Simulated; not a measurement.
Runs of the program on Mg3Si. Symmetry: Pmm2, No. 25, orthorhombic system. Conventional cell: a = 3.127 Å, b = 4.935 Å, c = 5.196 Å, α = 90.00°, β = 90.00°, γ = 90.00°. Si (site symmetry mm2) has 10 Mg at 2.98 to 3.05 Å and 2 Si at 3.13 Å as nearest neighbours. Around Mg (site symmetry mm2) lie 10 Mg at 2.97 to 3.13 Å and 2 Si at 2.98 Å. Mg (site symmetry mm2) has 8 Mg at 2.97 to 3.13 Å and 4 Si at 3.04 Å as nearest neighbours. Mg (site symmetry mm2) is surrounded by 4 Si at 3.02 to 3.05 Å and 8 Mg at 3.04 to 3.13 Å. The cell comes from a database or a generator and needn't be the stable form of this composition.

```tsv
level	cutoff (eV)	pressure (GPa)	largest force (eV/Å)
r2SCAN	117	-0.9	0.04
PBEsol	117	-1.2	0.03
PBE	117	-0.1	0.03
LDA	118	(a)	0.04
```

Alike in all rows: task band structure; potentials or basis all-electron LAPW, scalar-relativistic; no spin polarisation; cell as given; k mesh 9 × 6 × 5; smearing fermi-dirac 0.05 eV; basis error allowed 0.002 eV/atom.

Task: Fill in the values left out.

Result: (a) -2.7.

Wall-clock times with 4 atoms in the input: PBEsol band structure, 9.4 s; PBE band structure, 9.5 s; LDA band structure, 10 s; r2SCAN band structure, 13 s. They ran on 2 threads of Intel Xeon Platinum 8488C (Sapphire Rapids). This isn't a like-for-like benchmark. The hosts were shared with other jobs. The program was a development build.
